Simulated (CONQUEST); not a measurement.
# Y2BiO2 under changes of volume

One of the cells (20.191 Å³/atom); the others are scaled copies at fixed shape and fractional positions:

```
CELL_PARAMETERS angstrom
3.87122 0.00000 0.00000
0.00000 3.87122 0.00000
0.00000 0.00000 13.47262
ATOMIC_POSITIONS crystal
Bi 0.00000 0.00000 0.00000
Bi 0.50000 0.50000 0.50000
Y 0.00000 0.00000 0.33158
Y 0.50000 0.50000 0.83158
Y 0.00000 0.00000 0.66842
Y 0.50000 0.50000 0.16842
O 0.00000 0.50000 0.75000
O 0.50000 0.00000 0.25000
O 0.00000 0.50000 0.25000
O 0.50000 0.00000 0.75000
```

The cell comes from a database or a generator and needn't be the stable form of this composition.

```yaml
Program: CONQUEST 1.3
Functional: PBE
Potentials_or_basis: PseudoDojo NC PBE, DZP, grid of 48 × 48 × 144 points
k_mesh: 7 × 7 × 2
Occupations: fermi-dirac, width 0.05 eV
Spin: no spin polarisation
```

```csv
volume (Å³/atom),energy over the lowest point (meV/atom),pressure (GPa),largest force (eV/Å)
18.979,55.37,10.7,1.384
19.383,?,?,?
19.787,15.68,5.2,0.717
20.191,5.24,3.1,0.415
20.594,0.07,1.1,0.146
20.998,0.00,-1.1,0.120
```

Problem. What does the run at 19.383 Å³/atom give?

Solution. Energy over the lowest point 32.13 meV/atom; pressure 8.0 GPa; largest force 1.039 eV/Å.

Worked out: A Birch-Murnaghan fit of order 3 (a polynomial in V^(-2/3)) to the other rows has its minimum at 20.81 Å³/atom with B0 = V·E''(V) = 96 GPa and B' = 3.9 at fixed shape and positions, which overstates the stiffness. It gives 32.23 meV/atom at 19.383 Å³/atom, against the run's 32.13, and -dE/dV = 7.8 GPa, against 8.0.

Energies are extrapolated to zero smearing.

Caveats: the basis of atomic orbitals isn't converged, which shifts pressures, moduli and gaps; forces of over 1 eV/Å show positions far from the minimum, so gaps and moduli don't describe the material at rest (some runs).

Timing: 6 timed runs behind this (PBE equation of state) needed 5.3 to 7.1 min of wall time each (median 6 min), on one thread of Intel Xeon Platinum 8488C (Sapphire Rapids). Launch command: `OMP_NUM_THREADS=1 Conquest`. The hosts were shared, so the times are rough.
